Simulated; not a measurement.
A (100) slab of AlFe (Pm-3m (No. 221)), 7 planes, outer planes Al (top) and Al (bottom), with 7 atoms (Al4Fe3) in a surface cell of A = 8.094 Å², as cut from the bulk:

```yaml
crystal:
  lattice:
    - [2.84501, 0.00000, 0.00000]
    - [0.00000, 2.84501, 0.00000]
    - [0.00000, 0.00000, 23.53502]
  atoms:
    - { symbol: Al, position: [0.00000, 0.00000, 0.31867] }
    - { symbol: Fe, position: [0.50000, 0.50000, 0.37912] }
    - { symbol: Al, position: [0.00000, 0.00000, 0.43956] }
    - { symbol: Fe, position: [0.50000, 0.50000, 0.50000] }
    - { symbol: Al, position: [0.00000, 0.00000, 0.56044] }
    - { symbol: Fe, position: [0.50000, 0.50000, 0.62088] }
    - { symbol: Al, position: [0.00000, 0.00000, 0.68133] }
```

Method: DFT PBEsol, scalar-relativistic, plane waves, PAW. Settings: cutoff 420 eV, Γ-centred mesh 12×12×1 on the computed 7-atom cell, Gaussian smearing of 0.10 eV; collinear spin from starting moments 0 0.75 0 0.75 0 0.75 0 μB. The cell repeats along c with a dipole correction in the vacuum.

The relaxed slab holds 3 formula units of AlFe and 1 further Al. Against those formula units in the bulk and the further Al in its standard state it lies 0.963 eV higher. The formation energy of AlFe from the standard states is -0.697 eV a formula unit (uncorrected, no zero-point or thermal terms).

Q: Over what range can the chemical potential of Al vary, and what is the surface energy at both ends?

A: In contact with the bulk, μ(Al) + μ(Fe) is fixed. With Δμ counted from the standard states, Δμ(Al) ≤ 0 keeps elemental Al from forming, and Δμ(Fe) ≤ 0 requires Δμ(Al) ≥ ΔH = -0.697 eV. Other compounds of Al and Fe can narrow this range. Then γ, the mean of both faces, = [0.963 eV − 1.00·Δμ(Al)]/(2A). At the Al-rich end (Δμ = 0): 0.963/(2 × 8.094) × 16.02 = 0.95 J/m². At the Al-poor end: (0.963 + 0.697)/(2 × 8.094) × 16.02 = 1.64 J/m².

Q: How does its energy depend on growth conditions?

A: It carries an excess of Al, so its energy falls by 0.99 J/m² for each eV that μ(Al) rises: Al-rich conditions lower it; whether it appears depends on the other terminations.

Only parallel moments were tried here.

Timing: 6 of the runs behind this took 0.42 s to 2.5 min of wall time each (median 15 s), on 1 to 4 threads of Arm Neoverse V1 or Intel Xeon Platinum 8488C (Sapphire Rapids), where recorded. For example: PBEsol single point (2 runs, 2 to 7 atoms), 4.9 to 42 s each on one thread; PBEsol cell relaxation (2 atoms), 24 s on one thread; PBEsol relaxation (7 atoms), 2.5 min on one thread. This isn't a like-for-like benchmark. Some hosts were shared, so the times are rough. The program was a development build.
